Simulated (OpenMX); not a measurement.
# ZrH2 (Fm-3m) in OpenMX: reference runs

Reference runs on ZrH2: the cell as given and a disturbed copy.

Everything below comes from runs of OpenMX 3.8.5. Logs are shortened: lines on timing, memory, paths and dates and some standing lists are left out, and cuts for length are marked.

## Step 1: The structure

It takes space group Fm-3m (No. 225, cubic). Conventional cell: a = 4.818 Å, b = 4.818 Å, c = 4.818 Å, α = 90.00°, β = 90.00°, γ = 90.00°. Zr (site symmetry m-3m) has 8 H at 2.09 Å as nearest neighbours. H (site symmetry -43m) has 4 Zr at 2.09 Å as nearest neighbours.

The cell is a database's computed one.

## Step 2: Single point, PBE

ZrH2.dat

```
System.CurrrentDirectory             ./
System.Name                          ZrH2
DATA.PATH                            ./DFT_DATA13
level.of.stdout                      1
level.of.fileout                     0
Species.Number                       2
<Definition.of.Atomic.Species
  Zr  Zr7.0-s3p2d2           Zr_PBE13
  H   H6.0-s2p1              H_PBE13
Definition.of.Atomic.Species>

Atoms.Number                         3
Atoms.SpeciesAndCoordinates.Unit     FRAC
<Atoms.SpeciesAndCoordinates
    1  Zr    0.0000000000    0.0000000000    0.0000000000   6.000  6.000
    2  H     0.2500000000    0.2500000000    0.2500000000   0.500  0.500
    3  H     0.7500000000    0.7500000000    0.7500000000   0.500  0.500
Atoms.SpeciesAndCoordinates>

Atoms.UnitVectors.Unit               Ang
<Atoms.UnitVectors
     0.0000000000    2.4092250000    2.4092250000
     2.4092250000    0.0000000000    2.4092250000
     2.4092250000    2.4092250000    0.0000000000
Atoms.UnitVectors>

scf.XcType                           GGA-PBE
scf.SpinPolarization                 off
scf.ElectronicTemperature            580.226
scf.energycutoff                     400.0
scf.maxIter                          100
scf.EigenvalueSolver                 band
scf.Kgrid                            11 11 11
scf.Mixing.Type                      rmm-diisk
scf.Init.Mixing.Weight               0.05
scf.Min.Mixing.Weight                0.001
scf.Max.Mixing.Weight                0.3
scf.Mixing.History                   25
scf.Mixing.StartPulay                8
scf.criterion                        1.0e-8
scf.stress.tensor                    on
MD.Type                              nomd
```

Potentials or basis: OpenMX 2013 PBE set, Zr7.0-s3p2d2, H6.0-s2p1, grid cutoff 400 Ry.

The run is started by

```sh
$ openmx ZrH2.dat -nt 1 > ZrH2.std
```

ZrH2.out:

```text
Required cutoff energy (Ryd) for 3D-grids = 400.0000
      Used cutoff energy (Ryd) for 3D-grids = 437.4664, 437.4664, 437.4664
  Num. of grids of a-, b-, and c-axes = 35, 35, 35

  Num.Grid1.    35
  Num.Grid2.    35
  Num.Grid3.    35

  Cell_Volume =    188.737668688987 (Bohr^3)
  GridVol     =      0.004402044751 (Bohr^3)
  Cell vectors (bohr) of the grid cell (gtv)
    gtv_a =  0.000000000000,  0.130079288424,  0.130079288424
    gtv_b =  0.130079288424,  0.000000000000,  0.130079288424
    gtv_c =  0.130079288424,  0.130079288424,  0.000000000000
    |gtv_a| =  0.183959893873
    |gtv_b| =  0.183959893873
    |gtv_c| =  0.183959893873

***********************************************************

***********************************************************
                  SCF history at MD= 1
***********************************************************

   SCF=   1  NormRD=  1.000000000000  Uele= -13.211334120650
   SCF=   2  NormRD=  1.053640013819  Uele= -13.232763984509
   SCF=   3  NormRD=  1.017594656177  Uele= -13.241135796674
   SCF=   4  NormRD=  0.575931550791  Uele= -13.342364664257
   SCF=   5  NormRD=  0.331775687186  Uele= -13.384602122125
   SCF=   6  NormRD=  0.195980032185  Uele= -13.399688516001
   SCF=   7  NormRD=  0.118842253347  Uele= -13.403254343701
   SCF=   8  NormRD=  0.073815319761  Uele= -13.402499084370
   SCF=   9  NormRD=  0.005784281639  Uele= -13.393048025171
   SCF=  10  NormRD=  0.001276277289  Uele= -13.393261888709
   SCF=  11  NormRD=  0.000049051502  Uele= -13.393063919586
   SCF=  12  NormRD=  0.000001831959  Uele= -13.393062418599
   SCF=  13  NormRD=  0.000000185776  Uele= -13.393061580600
   SCF=  14  NormRD=  0.000000011139  Uele= -13.393061513947
   SCF=  15  NormRD=  0.000000001055  Uele= -13.393061510599

***********************************************************
        Total energy (Hartree) at MD = 1
***********************************************************

  Uele.        -13.393061510599

  Ukin.         15.690355554804
  UH0.        -574.097153024320
  UH1.           0.019011542746
  Una.         -28.178694965104
  Unl.           8.331785330221
  Uxc0.         -4.210813822248
  Uxc1.         -4.210813822248
  Ucore.       537.027520574792
  Uhub.          0.000000000000
  Ucs.           0.000000000000
  Uzs.           0.000000000000
  Uzo.           0.000000000000
  Uef.           0.000000000000
  UvdW           0.000000000000
  Utot.        -49.628802631357

  Note:
[... 19 lines left out ...]
  (see also PRB 72, 045121(2005) for the energy contributions)

  Chemical potential (Hartree)      -0.197372563893

***********************************************************
           Eigenvalues (Hartree) of SCF KS-eq.
***********************************************************

   Chemical Potential (Hatree) =  -0.19737256389277
   Number of States            =  13.99999999999994
   Eigenvalues
              Up-spin           Down-spin

   kloop=0
   k1=  -0.45454 k2=  -0.45455 k3=  -0.45454

    1   -2.00468584658475  -2.00468584658475
    2   -1.21582279533612  -1.21582279533612
    3   -1.19533694175501  -1.19533694175501
    4   -1.19533689839779  -1.19533689839779
    5   -0.47267791926709  -0.47267791926709
    6   -0.36614319034328  -0.36614319034328
    7   -0.20499229947797  -0.20499229947797
    8   -0.20499228512077  -0.20499228512077
    9   -0.07004569482834  -0.07004569482834
   10   -0.07004531183880  -0.07004531183880
   11    0.02556637929577   0.02556637929577
   12    0.04830395483720   0.04830395483720
   13    0.22617263819321   0.22617263819321
   14    0.29223027369612   0.29223027369612
   15    0.29223107024235   0.29223107024235
   [... 14 higher levels ...]

   kloop=1
   k1=  -0.45454 k2=  -0.45455 k3=  -0.36363

    1   -2.00466256770100  -2.00466256770100
    2   -1.21457396137788  -1.21457396137788
    3   -1.19635989803054  -1.19635989803054
    4   -1.19583537912337  -1.19583537912337
    5   -0.46753706074942  -0.46753706074942
    6   -0.37399363321800  -0.37399363321800
    7   -0.21543662241017  -0.21543662241017
    8   -0.19701883606861  -0.19701883606861
    9   -0.08101396473463  -0.08101396473463
   10   -0.06701996265363  -0.06701996265363
   11    0.03579245333513   0.03579245333513
   12    0.06420390463891   0.06420390463891
   13    0.19156072929138   0.19156072929138
   14    0.27178410167615   0.27178410167615
   15    0.35149171553083   0.35149171553083
   [... 14 higher levels ...]

   [... 663 further k-points ...]

   kloop=665
   k1=   0.00000 k2=  -0.00000 k3=   0.00000

    1   -2.00754174940195  -2.00754174940195
    2   -1.19277441004863  -1.19277441004863
    3   -1.19266762611455  -1.19266762611455
    4   -1.19266758847208  -1.19266758847208
    5   -0.55267753489221  -0.55267753489221
    6   -0.24093854125644  -0.24093854125644
    7   -0.20998123026792  -0.20998123026792
    8   -0.20961134468124  -0.20961134468124
    9   -0.20961133671477  -0.20961133671477
   10   -0.11616847336398  -0.11616847336398
   11   -0.11616846496041  -0.11616846496041
   12    0.26386964717896   0.26386964717896
   13    0.46207802796171   0.46207802796171
   14    0.46207808763112   0.46207808763112
   15    0.46207810461062   0.46207810461062
   [... 14 higher levels ...]

***********************************************************
                   Mulliken populations
***********************************************************

  Total spin moment (muB)   0.000000000

                    Up spin      Down spin     Sum           Diff
      1   Zr      5.681832003  5.681832003  11.363664006   0.000000000
      2    H      0.659083998  0.659083998   1.318167997   0.000000000
      3    H      0.659083998  0.659083998   1.318167997   0.000000000

 Sum of MulP: up   =     7.00000 down          =     7.00000
              total=    14.00000 ideal(neutral)=    14.00000

  Decomposed Mulliken populations

    1   Zr          Up spin      Down spin     Sum           Diff
            multiple
  s           0    0.998182779  0.998182779   1.996365558   0.000000000
   sum over m      0.998182779  0.998182779   1.996365558   0.000000000
  s           1    0.150696252  0.150696252   0.301392503   0.000000000
   sum over m      0.150696252  0.150696252   0.301392503   0.000000000
  s           2   -0.005322427 -0.005322427  -0.010644854   0.000000000
   sum over m     -0.005322427 -0.005322427  -0.010644854   0.000000000
   sum over m+mul  1.143556603  1.143556603   2.287113207   0.000000000
  px          0    0.992556630  0.992556630   1.985113260   0.000000000
  py          0    0.992556611  0.992556611   1.985113223   0.000000000
  pz          0    0.992556594  0.992556594   1.985113189   0.000000000
   sum over m      2.977669836  2.977669836   5.955339671   0.000000000
  px          1    0.082631134  0.082631134   0.165262269   0.000000000
  py          1    0.082630902  0.082630902   0.165261804   0.000000000
  pz          1    0.082630913  0.082630913   0.165261827   0.000000000
   sum over m      0.247892950  0.247892950   0.495785900   0.000000000
   sum over m+mul  3.225562786  3.225562786   6.451125571   0.000000000
  d3z^2-r^2   0    0.309414850  0.309414850   0.618829700   0.000000000
  dx^2-y^2    0    0.309415585  0.309415585   0.618831171   0.000000000
  dxy         0    0.245654580  0.245654580   0.491309159   0.000000000
  dxz         0    0.245654668  0.245654668   0.491309336   0.000000000
  dyz         0    0.245655438  0.245655438   0.491310876   0.000000000
   sum over m      1.355795121  1.355795121   2.711590242   0.000000000
  d3z^2-r^2   1   -0.010017855 -0.010017855  -0.020035711   0.000000000
  dx^2-y^2    1   -0.010017926 -0.010017926  -0.020035851   0.000000000
  dxy         1   -0.007682240 -0.007682240  -0.015364479   0.000000000
  dxz         1   -0.007682238 -0.007682238  -0.015364476   0.000000000
  dyz         1   -0.007682248 -0.007682248  -0.015364497   0.000000000
   sum over m     -0.043082507 -0.043082507  -0.086165014   0.000000000
   sum over m+mul  1.312712614  1.312712614   2.625425228   0.000000000

    2    H          Up spin      Down spin     Sum           Diff
            multiple
  s           0    0.582225438  0.582225438   1.164450876   0.000000000
   sum over m      0.582225438  0.582225438   1.164450876   0.000000000
  s           1   -0.004128749 -0.004128749  -0.008257498   0.000000000
   sum over m     -0.004128749 -0.004128749  -0.008257498   0.000000000
   sum over m+mul  0.578096689  0.578096689   1.156193377   0.000000000
  px          0    0.026995837  0.026995837   0.053991673   0.000000000
  py          0    0.026995736  0.026995736   0.053991472   0.000000000
  pz          0    0.026995738  0.026995738   0.053991475   0.000000000
   sum over m      0.080987310  0.080987310   0.161974620   0.000000000
   sum over m+mul  0.080987310  0.080987310   0.161974620   0.000000000

    3    H          Up spin      Down spin     Sum           Diff
            multiple
  s           0    0.582225438  0.582225438   1.164450876   0.000000000
   sum over m      0.582225438  0.582225438   1.164450876   0.000000000
  s           1   -0.004128749 -0.004128749  -0.008257498   0.000000000
   sum over m     -0.004128749 -0.004128749  -0.008257498   0.000000000
   sum over m+mul  0.578096689  0.578096689   1.156193377   0.000000000
  px          0    0.026995837  0.026995837   0.053991673   0.000000000
  py          0    0.026995736  0.026995736   0.053991472   0.000000000
  pz          0    0.026995738  0.026995738   0.053991475   0.000000000
   sum over m      0.080987310  0.080987310   0.161974620   0.000000000
   sum over m+mul  0.080987310  0.080987310   0.161974620   0.000000000

***********************************************************
       xyz-coordinates (Ang) and forces (Hartree/Bohr)
***********************************************************

<coordinates.forces
  3
    1    Zr     0.00000   0.00000   0.00000  -0.000000000003  0.000000000000 -0.000000000000
    2     H     1.20461   1.20461   1.20461   0.000068542884  0.000068578798  0.000065537774
    3     H     3.61384   3.61384   3.61384  -0.000068542882 -0.000068578798 -0.000065537774
coordinates.forces>

***********************************************************
       Fractional coordinates of the final structure
***********************************************************

     1     Zr     0.00000000000000   0.00000000000000   0.00000000000000
     2      H     0.25000000000000   0.25000000000000   0.25000000000000
     3      H     0.75000000000000   0.75000000000000   0.75000000000000
```

Wall time 70 s (1 thread of Arm Neoverse V2, shared host); peak memory 0.67 GiB.

Results:

| Property | Result |
| --- | --- |
| Free energy | -1350.4827 eV |
| Pressure | 0.4 GPa |
| Band gap on the k mesh | none (metal or under the smearing width) |
| Mulliken charges | Zr +0.64; H -0.32 e |

Caveat: Mulliken charges move with the basis; the basis of atomic orbitals isn't converged, which shifts pressures, moduli and gaps.

## Step 3: Single point, PBE (atoms moved at random, drawn with an rms of 0.05 Å)

Edit ZrH2.dat of step 2 so:

```diff
@@ -4,3 +4,3 @@
 level.of.stdout                      1
-level.of.fileout                     0
+level.of.fileout                     1
 Species.Number                       2
@@ -14,5 +14,5 @@
 <Atoms.SpeciesAndCoordinates
-    1  Zr    0.0000000000    0.0000000000    0.0000000000   6.000  6.000
-    2  H     0.2500000000    0.2500000000    0.2500000000   0.500  0.500
-    3  H     0.7500000000    0.7500000000    0.7500000000   0.500  0.500
+    1  Zr    0.0090770000   -0.0109420000   -0.0061940000   6.000  6.000
+    2  H     0.2495050000    0.2550630000    0.2503180000   0.500  0.500
+    3  H     0.7577470000    0.7495650000    0.7326900000   0.500  0.500
 Atoms.SpeciesAndCoordinates>
```

Potentials or basis: OpenMX 2013 PBE set, Zr7.0-s3p2d2, H6.0-s2p1, grid cutoff 400 Ry.

The run is started by

```sh
$ openmx ZrH2.dat -nt 1 > ZrH2.std
```

ZrH2.out:

```text
Required cutoff energy (Ryd) for 3D-grids = 400.0000
      Used cutoff energy (Ryd) for 3D-grids = 437.4664, 437.4664, 437.4664
  Num. of grids of a-, b-, and c-axes = 35, 35, 35

  Num.Grid1.    35
  Num.Grid2.    35
  Num.Grid3.    35

  Cell_Volume =    188.737668688987 (Bohr^3)
  GridVol     =      0.004402044751 (Bohr^3)
  Cell vectors (bohr) of the grid cell (gtv)
    gtv_a =  0.000000000000,  0.130079288424,  0.130079288424
    gtv_b =  0.130079288424,  0.000000000000,  0.130079288424
    gtv_c =  0.130079288424,  0.130079288424,  0.000000000000
    |gtv_a| =  0.183959893873
    |gtv_b| =  0.183959893873
    |gtv_c| =  0.183959893873

***********************************************************

***********************************************************
                  SCF history at MD= 1
***********************************************************

   SCF=   1  NormRD=  1.000000000000  Uele= -13.212176005199
   SCF=   2  NormRD=  1.055106380441  Uele= -13.233553474427
   SCF=   3  NormRD=  1.019056117606  Uele= -13.241891808645
   SCF=   4  NormRD=  0.576655786386  Uele= -13.342868001582
   SCF=   5  NormRD=  0.332124286940  Uele= -13.384950859427
   SCF=   6  NormRD=  0.196145559082  Uele= -13.399943655621
   SCF=   7  NormRD=  0.118919957705  Uele= -13.403453710926
   SCF=   8  NormRD=  0.073851099222  Uele= -13.402665722632
   SCF=   9  NormRD=  0.005787924415  Uele= -13.393171868263
   SCF=  10  NormRD=  0.001278309446  Uele= -13.393385327374
   SCF=  11  NormRD=  0.000049441076  Uele= -13.393186388948
   SCF=  12  NormRD=  0.000008327115  Uele= -13.393185229865
   SCF=  13  NormRD=  0.000000499203  Uele= -13.393184430266
   SCF=  14  NormRD=  0.000000102917  Uele= -13.393184254666
   SCF=  15  NormRD=  0.000000008284  Uele= -13.393184219339
   SCF=  16  NormRD=  0.000000000740  Uele= -13.393184215048

***********************************************************
        Total energy (Hartree) at MD = 1
***********************************************************

  Uele.        -13.393184215048

  Ukin.         15.691581606497
  UH0.        -574.096083088771
  UH1.           0.019069244390
  Una.         -28.180717047874
  Unl.           8.332091878626
[... 131 lines left out ...]
  px          0    0.992513550  0.992513550   1.985027100   0.000000000
  py          0    0.992496384  0.992496384   1.984992767   0.000000000
  pz          0    0.992494643  0.992494643   1.984989286   0.000000000
   sum over m      2.977504577  2.977504577   5.955009153   0.000000000
  px          1    0.082686307  0.082686307   0.165372614   0.000000000
  py          1    0.082614126  0.082614126   0.165228253   0.000000000
  pz          1    0.082605203  0.082605203   0.165210406   0.000000000
   sum over m      0.247905636  0.247905636   0.495811273   0.000000000
   sum over m+mul  3.225410213  3.225410213   6.450820426   0.000000000
  d3z^2-r^2   0    0.309051785  0.309051785   0.618103570   0.000000000
  dx^2-y^2    0    0.309169417  0.309169417   0.618338835   0.000000000
  dxy         0    0.245625031  0.245625031   0.491250063   0.000000000
  dxz         0    0.245700352  0.245700352   0.491400704   0.000000000
  dyz         0    0.246356438  0.246356438   0.492712876   0.000000000
   sum over m      1.355903023  1.355903023   2.711806047   0.000000000
  d3z^2-r^2   1   -0.010049459 -0.010049459  -0.020098918   0.000000000
  dx^2-y^2    1   -0.010043385 -0.010043385  -0.020086771   0.000000000
  dxy         1   -0.007656754 -0.007656754  -0.015313509   0.000000000
  dxz         1   -0.007654484 -0.007654484  -0.015308967   0.000000000
  dyz         1   -0.007651260 -0.007651260  -0.015302519   0.000000000
   sum over m     -0.043055342 -0.043055342  -0.086110684   0.000000000
   sum over m+mul  1.312847681  1.312847681   2.625695363   0.000000000

    2    H          Up spin      Down spin     Sum           Diff
            multiple
  s           0    0.581991263  0.581991263   1.163982526   0.000000000
   sum over m      0.581991263  0.581991263   1.163982526   0.000000000
  s           1   -0.004116656 -0.004116656  -0.008233312   0.000000000
   sum over m     -0.004116656 -0.004116656  -0.008233312   0.000000000
   sum over m+mul  0.577874607  0.577874607   1.155749214   0.000000000
  px          0    0.027140409  0.027140409   0.054280818   0.000000000
  py          0    0.027005582  0.027005582   0.054011163   0.000000000
  pz          0    0.027027283  0.027027283   0.054054566   0.000000000
   sum over m      0.081173273  0.081173273   0.162346546   0.000000000
   sum over m+mul  0.081173273  0.081173273   0.162346546   0.000000000

    3    H          Up spin      Down spin     Sum           Diff
            multiple
  s           0    0.582095664  0.582095664   1.164191328   0.000000000
   sum over m      0.582095664  0.582095664   1.164191328   0.000000000
  s           1   -0.004120562 -0.004120562  -0.008241123   0.000000000
   sum over m     -0.004120562 -0.004120562  -0.008241123   0.000000000
   sum over m+mul  0.577975102  0.577975102   1.155950205   0.000000000
  px          0    0.026983278  0.026983278   0.053966555   0.000000000
  py          0    0.027059904  0.027059904   0.054119809   0.000000000
  pz          0    0.027028001  0.027028001   0.054056002   0.000000000
   sum over m      0.081071183  0.081071183   0.162142366   0.000000000
   sum over m+mul  0.081071183  0.081071183   0.162142366   0.000000000

***********************************************************
       xyz-coordinates (Ang) and forces (Hartree/Bohr)
***********************************************************

<coordinates.forces
  3
    1    Zr     4.77717   2.41617   2.40473   0.003897086118 -0.003154890483  0.003030533865
    2     H     1.21758   1.20419   1.21562  -0.004858671647  0.000585426197 -0.001125919824
    3     H     3.57109   3.59080   3.63145   0.001003084845  0.002550984971 -0.001889279136
coordinates.forces>

***********************************************************
       Fractional coordinates of the final structure
***********************************************************

     1     Zr     0.00907700000000   0.98905800000000   0.99380600000000
     2      H     0.24950500000000   0.25506300000000   0.25031800000000
     3      H     0.75774700000000   0.74956500000000   0.73269000000000
```

ZrH2.std:

```text
*******************************************************
 Welcome to OpenMX   Ver. 3.8.5
 Copyright (C), 2002-2014, T. Ozaki
 OpenMX comes with ABSOLUTELY NO WARRANTY.
 This is free software, and you are welcome to
 redistribute it under the constitution of the GNU-GPL.
*******************************************************
[... 225 lines left out ...]
  Uzs   =       0.000000000000
  Uzo   =       0.000000000000
  Uef   =       0.000000000000
  UvdW  =       0.000000000000
  Utot  =     -49.628433036516

*******************************************************
             MD or geometry opt. at MD = 1
*******************************************************

outputting data on grids to files...

The calculation was normally finished.
```

Run time: 74 s. Hardware: 1 thread of Arm Neoverse V2, shared host; peak memory 0.67 GiB.

What came out:

- Free energy: -1350.4725 eV
- Pressure: 0.5 GPa
- Largest force: 0.301 eV/Å
- Band gap on the k mesh: none (metal or under the smearing width)
- Mulliken charges: Zr +0.64; H -0.32 e

Forces on the atoms (eV/Å):
```
Zr   0.200 -0.162  0.156
H   -0.250  0.030 -0.058
H    0.052  0.131 -0.097
```

Caveat: Mulliken charges move with the basis; the basis of atomic orbitals isn't converged, which shifts pressures, moduli and gaps.
